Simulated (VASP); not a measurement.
Runs of VASP 6.6.1 on ZrPbO3. It takes space group Pm-3m (No. 221, cubic). Conventional cell: a = 4.209 Å, b = 4.209 Å, c = 4.209 Å, α = 90.00°, β = 90.00°, γ = 90.00°. Pb (site symmetry m-3m) has 12 O at 2.98 Å as nearest neighbours. Zr (site symmetry m-3m) is surrounded by 6 O at 2.10 Å. O (site symmetry 4/mmm) has 2 Zr at 2.10 Å as nearest neighbours. The cell is a database's computed one.

```tsv
task	level	potentials or basis	U	cell	cutoff (eV)	smearing	ladder	by perturbation theory	gap on the mesh (eV)	pressure (GPa)	relaxed volume (Å³/atom)
band structure	LDA	VASP PAW LDA potentials, release 64 (Pb_d, Zr_sv, O)	-	as given	520	gaussian 0.02 eV	gaps	-	2.17	-	-
Born charges and dielectric tensor	LDA	VASP PAW LDA potentials, release 64 (Pb_d, Zr_sv, O)	-	as given	520	gaussian 0.02 eV	free	-	2.17	-	-
relaxation of cell and atoms	LDA+U	VASP PAW LDA potentials, release 54 (Pb_d, Zr_sv, O)	Zr d U = 3 eV	relaxed	600	gaussian 0.05 eV	-	-	2.30	0.1	14.16
relaxation of cell and atoms	LDA	VASP PAW LDA potentials, release 64 (Pb_d, Zr_sv, O)	-	relaxed	600	gaussian 0.02 eV	gaps	-	(a)	0.0	13.89
```

Alike in all rows: no spin polarisation; k mesh 6 × 6 × 6.

Task: Estimate the missing entries.

Result: (a) 2.34.

Caveats: spin-orbit coupling is left out, which as a rule narrows the gap of such compounds by several tenths of an eV.

A k mesh can miss the band edges, and the runs leave out spin-orbit coupling on Pb, Zr.

Not every run made on this cell is shown here.

Time and hardware: 4 timed runs behind this (inputs of 5 atoms) took 54 s to 2.8 min of wall time each, on 1 to 4 MPI ranks of various AMD EPYC and Intel Xeon processors. Of these: LDA+U cell relaxation, 54 s on one MPI rank; LDA band structure, 2 min on 2 MPI ranks; LDA cell relaxation, 2.1 min on 2 MPI ranks. Launch command of the longest: `mpirun -np 4 vasp_std > vasp.out`. This isn't a like-for-like benchmark. The hosts were shared with other jobs.
